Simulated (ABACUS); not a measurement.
# La (Im-3m) in ABACUS: further runs, part 2 of 2

ABACUS 3.10.1. Earlier steps stand in the parts before.

### Step 3. Equation of state, PBEsol, 36.02 Å³/atom (volume scaled by 0.94)

INPUT reads:

```
INPUT_PARAMETERS
suffix              La
calculation         scf
basis_type          pw
pseudo_dir          ./
symmetry            1
dft_functional      pbesol
ecutwfc             111
pseudo_rcut         10
nspin               1
nbands              10
ks_solver           dav
smearing_method     fd
smearing_sigma      0.00367493
scf_thr             1e-08
scf_nmax            100
mixing_type         broyden
mixing_beta         0.7
cal_force           1
cal_stress          1
kpar                4
```

STRU reads:

```
ATOMIC_SPECIES
La 138.9055 La.upf

LATTICE_CONSTANT
1.8897261246

LATTICE_VECTORS
-2.0804754144 2.0804754144 2.0804754144
2.0804754144 -2.0804754144 2.0804754144
2.0804754144 2.0804754144 -2.0804754144

ATOMIC_POSITIONS
Direct

La
0.0
1
0.0000000000 0.0000000000 0.0000000000 1 1 1
```

KPT reads:

```
K_POINTS
0
Gamma
7 7 7 0 0 0
```

Potentials or basis: PseudoDojo NC SR 0.5 PBE standard, plane waves.

Command:

```bash
$ OMP_NUM_THREADS=1 mpirun -np 4 abacus > log
```

running log:

```text
ABACUS v3.10.1

               Atomic-orbital Based Ab-initio Computation at UStc

 ------------------------------------------------------------------------------------

 READING GENERAL INFORMATION
                           global_out_dir = OUT.La/
                           global_in_card = INPUT
                               pseudo_dir = ./
                              orbital_dir =
                                    DSIZE = 4
                                    GSIZE = 1

 READING UNITCELL INFORMATION
                                    ntype = 1
                  lattice constant (Bohr) = 1.88973
              lattice constant (Angstrom) = 1

 READING ATOM TYPE 1
                               atom label = La
                      L=0, number of zeta = 1
                      L=1, number of zeta = 1
                      L=2, number of zeta = 1
             number of atom for this type = 1

                        TOTAL ATOM NUMBER = 1
DIRECT COORDINATES
    atom                   x                   y                   z     mag                  vx                  vy                  vz
taud_La1            0.0000000000        0.0000000000        0.0000000000  0.0000        0.0000000000        0.0000000000        0.0000000000

[... 275 lines left out ...]
 E_one_elec     -4.4667799022        -60.7736583811
 E_Hartree      6.9934923775         95.1513452530
 E_xc           -16.5981941235       -225.8300165894
 E_Ewald        -56.0020384267       -761.9468222185
 E_entropy(-TS) -0.0017785710        -0.0241986994
 E_descf        0.0000000000         0.0000000000
 E_exx          0.0000000000         0.0000000000
 E_Fermi        0.8439162454         11.4820695721
----------------------------------------------------------

 charge density convergence is achieved
 final etot is -953.42335064 eV
 EFERMI = 11.482069572 eV

 STATE ENERGY(eV) AND OCCUPATIONS    NSPIN == 1
 1/5 kpoint (Cartesian) = 0.0000 0.0000 0.0000 (4753 pws)
       1       -21.2570     0.00583090
       2       -4.16220     0.00583090
       3       -4.16220     0.00583090
       4       -4.16220     0.00583090
       5        8.28492     0.00583090
       6        12.9764    6.11630e-16
       7        12.9764    6.11630e-16
       8        12.9764    6.11630e-16
       9        13.8181    2.98912e-23
      10        13.8181    2.98912e-23
[... 37 lines left out ...]
 5/5 kpoint (Cartesian) = 0.034333 0.034333 -0.068666 (4808 pws)
       1       -21.1410       0.139942
       2       -4.93621       0.139942
       3       -4.38055       0.139942
       4       -4.24006       0.139942
       5        9.83591       0.139942
       6        11.7880    0.000307118
       7        11.9721    7.75414e-06
       8        13.0135    6.97711e-15
       9        13.3429    9.61304e-18
      10        13.4821    5.94440e-19

------------------------------------------------------------------------------------------
 TOTAL-FORCE (eV/Angstrom)
------------------------------------------------------------------------------------------
                       La1         0.0000000000         0.0000000000         0.0000000000
------------------------------------------------------------------------------------------

----------------------------------------------------------------
 TOTAL-STRESS (KBAR)
----------------------------------------------------------------
        -8.1585411226        -0.0000000000        -0.0000000000
        -0.0000000000        -8.1585411226         0.0000000000
         0.0000000000         0.0000000000        -8.1585411226
----------------------------------------------------------------
 TOTAL-PRESSURE: -8.158541 KBAR

 --------------------------------------------
 !FINAL_ETOT_IS -953.4233506354461269 eV
 --------------------------------------------
```

stdout:

```text
ABACUS v3.10.1
,Total thread number: 4,Local thread limit: 96

               Atomic-orbital Based Ab-initio Computation at UStc

 dft_functional readin is: pbesol
[... 34 lines left out ...]
 DA6     -9.53423351e+02  -1.19759213e-06   4.6098e-10   1.65
----------------------------------------------------------------
 TOTAL-STRESS (KBAR)
----------------------------------------------------------------
        -8.1585411226        -0.0000000000        -0.0000000000
        -0.0000000000        -8.1585411226         0.0000000000
         0.0000000000         0.0000000000        -8.1585411226
----------------------------------------------------------------
 TOTAL-PRESSURE: -8.158541 KBAR
```

It took 10 s on 4 MPI ranks of Intel Xeon Platinum 8259CL at 2.50GHz (Skylake/Cascade Lake), shared host; peak memory 0.36 GiB.

What came out:

```yaml
Free_energy: -953.4234 eV
Pressure: -0.8 GPa
Band_gap_on_the_k_mesh: none (metal or under the smearing width)
```

Caveat: the potentials were made for another functional, which shifts forces and pressure.

### Step 4. Equation of state, PBEsol, 37.55 Å³/atom (volume scaled by 0.98)

INPUT is that of step 3.

STRU reads:

```
ATOMIC_SPECIES
La 138.9055 La.upf

LATTICE_CONSTANT
1.8897261246

LATTICE_VECTORS
-2.1095767417 2.1095767417 2.1095767417
2.1095767417 -2.1095767417 2.1095767417
2.1095767417 2.1095767417 -2.1095767417

ATOMIC_POSITIONS
Direct

La
0.0
1
0.0000000000 0.0000000000 0.0000000000 1 1 1
```

KPT is that of step 3.

Command:

```bash
$ OMP_NUM_THREADS=1 mpirun -np 4 abacus > log
```

Run time: 9.3 s. Hardware: 4 MPI ranks of Intel Xeon Platinum 8259CL at 2.50GHz (Skylake/Cascade Lake), shared host; peak memory 0.36 GiB.

It converged, with:

```yaml
Free_energy: -953.4101 eV
Pressure: -1.9 GPa
Band_gap_on_the_k_mesh: none (metal or under the smearing width)
```

Caveat: the potentials were made for another functional, which shifts forces and pressure.

### Step 5. Equation of state, PBEsol, 39.09 Å³/atom (volume scaled by 1.02)

INPUT is that of step 4.

STRU reads:

```
ATOMIC_SPECIES
La 138.9055 La.upf

LATTICE_CONSTANT
1.8897261246

LATTICE_VECTORS
-2.1378965873 2.1378965873 2.1378965873
2.1378965873 -2.1378965873 2.1378965873
2.1378965873 2.1378965873 -2.1378965873

ATOMIC_POSITIONS
Direct

La
0.0
1
0.0000000000 0.0000000000 0.0000000000 1 1 1
```

KPT is that of step 4.

Command:

```bash
$ OMP_NUM_THREADS=1 mpirun -np 4 abacus > log
```

Wall time 9.8 s (4 MPI ranks of Intel Xeon Platinum 8259CL at 2.50GHz (Skylake/Cascade Lake), shared host); peak memory 0.4 GiB.

It converged, with:

| Property | Result |
| --- | --- |
| Free energy | -953.3872 eV |
| Pressure | -2.9 GPa |
| Band gap on the k mesh | none (metal or under the smearing width) |

Caveat: the potentials were made for another functional, which shifts forces and pressure.

### Step 6. Equation of state, PBEsol, 40.62 Å³/atom (volume scaled by 1.06)

INPUT is that of step 5.

STRU reads:

```
ATOMIC_SPECIES
La 138.9055 La.upf

LATTICE_CONSTANT
1.8897261246

LATTICE_VECTORS
-2.1654853927 2.1654853927 2.1654853927
2.1654853927 -2.1654853927 2.1654853927
2.1654853927 2.1654853927 -2.1654853927

ATOMIC_POSITIONS
Direct

La
0.0
1
0.0000000000 0.0000000000 0.0000000000 1 1 1
```

KPT is that of step 5.

Potentials or basis: PseudoDojo NC SR 0.5 PBE standard, plane waves.

Command:

```bash
$ OMP_NUM_THREADS=1 mpirun -np 4 abacus > log
```

Wall time 9.8 s (4 MPI ranks of Intel Xeon Platinum 8259CL at 2.50GHz (Skylake/Cascade Lake), shared host); peak memory 0.4 GiB.

Results (log left out):

```yaml
Free_energy: -953.3563 eV
Pressure: -3.6 GPa
Band_gap_on_the_k_mesh: none (metal or under the smearing width)
```

Caveat: the potentials were made for another functional, which shifts forces and pressure.

### Step 7. Equation of state, PBEsol

This step only gathers the single runs of the series.

Results:

| Item | Value |
| --- | --- |
| Equilibrium volume | 35.06 Å³/atom (rough: see the caveat) |
| Bulk modulus | 31 GPa (rough) |

Energy against volume, from the lowest point:
```
volume (Å³/atom)  energy (meV/atom)
          36.020               0.00
          37.553              13.24
          39.086              36.14
          40.619              67.04
```

Caveat: the minimum lies near or beyond the end of the volumes run; the potentials were made for another functional, which shifts forces and pressure.
